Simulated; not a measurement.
## SiO2: a sublattice moved along a line

Computed with DFT PBE+D3(BJ), scalar-relativistic, plane waves, PAW. Settings: plane waves to 420 eV, k-mesh 6×6×4 (Γ-centred), Gaussian smearing 0.05 eV. No spin polarisation. Energies are free energies at this smearing, counted from the undisturbed cell; pressure is positive in compression.

The starting cell (relaxed at this level):

```
CELL_PARAMETERS angstrom
4.91528 0.00000 0.00000
-2.45764 4.25676 0.00000
0.00000 0.00000 5.42209
ATOMIC_POSITIONS crystal
Si 0.46612 0.00000 0.66667
Si 0.00000 0.46612 0.33333
Si 0.53388 0.53388 0.00000
O 0.27398 0.41015 0.22023
O 0.58985 0.86384 0.88690
O 0.13616 0.72602 0.55356
O 0.41015 0.27398 0.77977
O 0.86384 0.58985 0.11310
O 0.72602 0.13616 0.44644
```

Every Si atom is moved by x along the Cartesian unit vector (0.000, 0.000, 1.000); the cell and all other atoms stay fixed.

```
  x (Å)  ΔE (meV/cell) force along x on the moved atoms (eV/Å) pressure (GPa) gap on the mesh (eV)
-0.3000         4544.9                                    30.94            15.8                  5.47
-0.1500         1115.9                                    14.98             4.0                  5.75
 0.0000            0.0                                     0.00             0.0                  5.83
 0.0375           69.3                                    -3.70             0.2                  5.83
 0.0750          277.5                                    -7.41             1.0                  5.81
 0.1125          625.8                                   -11.17             2.2                  5.79
 0.1875         1750.1                                   -18.86             6.2                  5.70
 0.2250         2531.1                                   -22.81             8.9                  5.64
 0.2625         3461.8                                   -26.84            12.1                  5.57
```

By symmetry 0.3000 repeats -0.3000, -0.2250 repeats 0.2250, 0.1500 repeats -0.1500, -0.0750 repeats 0.0750 in energy, with the opposite slope along the path.

Run times: 9 of the runs behind this (PBE+D3(BJ) single point; inputs of 9 atoms) needed 2.5 to 4.1 s of wall time each (median 3 s), on 2 threads of Intel Xeon 6975P-C (Granite Rapids) or Intel Xeon Platinum 8488C (Sapphire Rapids). Launch command: `dft run input.yaml --threads 2 --pin off --max-ram 5120MiB --backend cpu --events-out ev --progress --plain --runs-dir out`. The hosts were shared with other jobs. The program was a development build.
